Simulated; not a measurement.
The system is CoCl2.

```
Co Cl
1.0
     3.54001    0.00000    0.00000
    -1.77001    3.06574    0.00000
     0.00000    0.00000    5.97251
Co Cl
1 2
Direct
  0.00000 0.00000 0.00000
  0.33333 0.66667 0.22174
  0.66667 0.33333 0.77826
```

The cell comes from a database or a generator and needn't be the stable form of this composition.

Program: an electronic-structure code. Alike in all runs: task projected density of states; potentials or basis built-in PAW; spin collinear, ferromagnetic start; cell as given; k mesh 9 × 9 × 5; cutoff (eV) 500; smearing fermi-dirac 0.05 eV.

Q: Order these runs on this cell by their band gap on the k mesh, lowest first.
A. level r2SCAN+U; U Co d U = 2 eV; hubbard projectors ortho-atomic (the default); double counting fll (the default)
B. level r2SCAN+U; U Co d U = 4 eV; hubbard projectors ortho-atomic (the default); double counting fll (the default)
C. level r2SCAN
D. level r2SCAN+U; U Co d U = 1 eV; hubbard projectors ortho-atomic (the default); double counting fll (the default)
E. level r2SCAN+U; U Co d U = 6 eV; hubbard projectors ortho-atomic (the default); double counting fll (the default)

A: C (1.54 eV), D (2.41 eV), A (2.95 eV), B (3.92 eV), E (4.83 eV).

Caveats: the magnetic or orbital state may not be the lowest; odd divisions of the mesh miss points on the zone boundary, where band edges often lie, so the gap on the mesh can be too wide; a cell with one magnetic atom can't hold antiferromagnetic order, which such compounds often take; the density of states is complete only up to the lowest level of the last band computed.

A k mesh can miss the band edges.

Runs at the PBE level aren't shown here.

Time and hardware: 5 timed runs behind this (inputs of 3 atoms) took 66 s to 1.9 min of wall time each (median 1.8 min), on 2 threads of Arm Neoverse V1. Launch command: `dft run input.yaml --threads 2 --pin off --max-ram 5632MiB --backend cpu --events-out ev --progress --plain --runs-dir out`. The hosts were shared with other jobs. The program was a development build.
